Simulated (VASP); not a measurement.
A calculation with VASP 6.6.1 of NbRu (ASE script, structure from a CIF):

run.py

```python
from ase.calculators.vasp import Vasp
from ase.dft.bandgap import bandgap
from ase.io import read

atoms = read('NbRu.cif', primitive_cell=True, subtrans_included=False)
calc = Vasp(
    directory='calc',
    xc='lda',
    pp='LDA',
    setups='gw',
    prec='Accurate',
    encut=550,
    ediff=1e-06,
    ismear=0,
    sigma=0.1,
    lreal=False,
    lasph=True,
    nelm=100,
    algo='Normal',
    isif=2,
    lwave=False,
    lcharg=True,
    lelf=True,
    lvhar=True,
    kpts=[8, 8, 8],
    gamma=True,
    nbands=22,
)
atoms.calc = calc

print('energy (eV):', atoms.get_potential_energy())
print('free energy (eV):', atoms.get_potential_energy(force_consistent=True))
print('forces (eV/A):')
print(atoms.get_forces())
print('stress (eV/A^3, Voigt):', atoms.get_stress())
print('Fermi level (eV):', calc.get_fermi_level())
gap, top, bottom = bandgap(calc)
print('band gap (eV):', gap, 'from (spin, k, band)', top, 'to', bottom)
```

NbRu.cif

```cif
data_NbRu
_cell_length_a 3.18400000
_cell_length_b 3.18400000
_cell_length_c 3.18400000
_cell_angle_alpha 90.00000000
_cell_angle_beta 90.00000000
_cell_angle_gamma 90.00000000
_space_group_name_H-M_alt 'Pm-3m'
_space_group_name_Hall '-P 4 2 3'
_space_group_IT_number 221
loop_
_space_group_symop_operation_xyz
'x,y,z'
'-x,-y,-z'
'-y,x,z'
'y,-x,-z'
'-x,-y,z'
'x,y,-z'
'y,-x,z'
'-y,x,-z'
'x,-y,-z'
'-x,y,z'
'-y,-x,-z'
'y,x,z'
'-x,y,-z'
'x,-y,z'
'y,x,-z'
'-y,-x,z'
'z,x,y'
'-z,-x,-y'
'z,-y,x'
'-z,y,-x'
'z,-x,-y'
'-z,x,y'
'z,y,-x'
'-z,-y,x'
'-z,x,-y'
'z,-x,y'
'-z,-y,-x'
'z,y,x'
'-z,-x,y'
'z,x,-y'
'-z,y,x'
'z,-y,-x'
'y,z,x'
'-y,-z,-x'
'x,z,-y'
'-x,-z,y'
'-y,z,-x'
'y,-z,x'
'-x,z,y'
'x,-z,-y'
'-y,-z,x'
'y,z,-x'
'-x,-z,-y'
'x,z,y'
'y,-z,-x'
'-y,z,x'
'x,-z,y'
'-x,z,-y'
loop_
_atom_site_label
_atom_site_type_symbol
_atom_site_symmetry_multiplicity
_atom_site_Wyckoff_symbol
_atom_site_fract_x
_atom_site_fract_y
_atom_site_fract_z
_atom_site_occupancy
Ru1 Ru 1 b 0.5000000000 0.5000000000 0.5000000000 1
Nb1 Nb 1 a 0.0000000000 0.0000000000 0.0000000000 1
```

Potentials or basis: VASP PAW LDA potentials, release 64 (Ru_sv_GW, Nb_sv_GW).

Command:

```console
$ python run.py
```

Problem. Write the same calculation in another form: native input, structure from a POSCAR.

Solution. As run:

File INCAR:

```
ALGO = Normal
EDIFF = 1E-7
ENCUT = 550
ISIF = 2
ISMEAR = 0
LASPH = True
LCHARG = True
LELF = True
LREAL = False
LVHAR = True
LWAVE = False
NELM = 60
PREC = Accurate
SIGMA = 0.1
```

File KPOINTS:

```
k-points
0
Gamma
  8 8 8
```

File POSCAR:

```
NbRu
1.0
    3.1840000000      0.0000000000      0.0000000000
    0.0000000000      3.1840000000      0.0000000000
    0.0000000000      0.0000000000      3.1840000000
Ru Nb
1 1
Cartesian
    1.5920000000      1.5920000000      1.5920000000
    0.0000000000      0.0000000000      0.0000000000
```

Potentials or basis: VASP PAW LDA potentials, release 64 (Ru_sv_GW, Nb_sv_GW).

The run is started by

```bash
$ cat potpaw_LDA.64/Ru_sv_GW/POTCAR potpaw_LDA.64/Nb_sv_GW/POTCAR > POTCAR
$ mpirun -np 1 vasp_std > vasp.out
```

Both were run:

|  | ASE script, structure from a CIF | native input, structure from a POSCAR |
| --- | --- | --- |
| Pressure | -15.1 GPa | -15.1 GPa |
| Band gap on the k mesh | none (metal or under the smearing width) | none (metal or under the smearing width) |

Keys that steer only the numerical path or the files written may differ.

Caveat: so large a pressure means that the cell lies far from this level's equilibrium, or that cutoff or potentials fall short.

Timing: of two timed runs behind this (LDA single point; inputs of 2 atoms), the shorter took 16 s of wall time and the longer 19 s, on one MPI rank of Intel Xeon Platinum 8488C (Sapphire Rapids). The hosts were shared with other jobs.
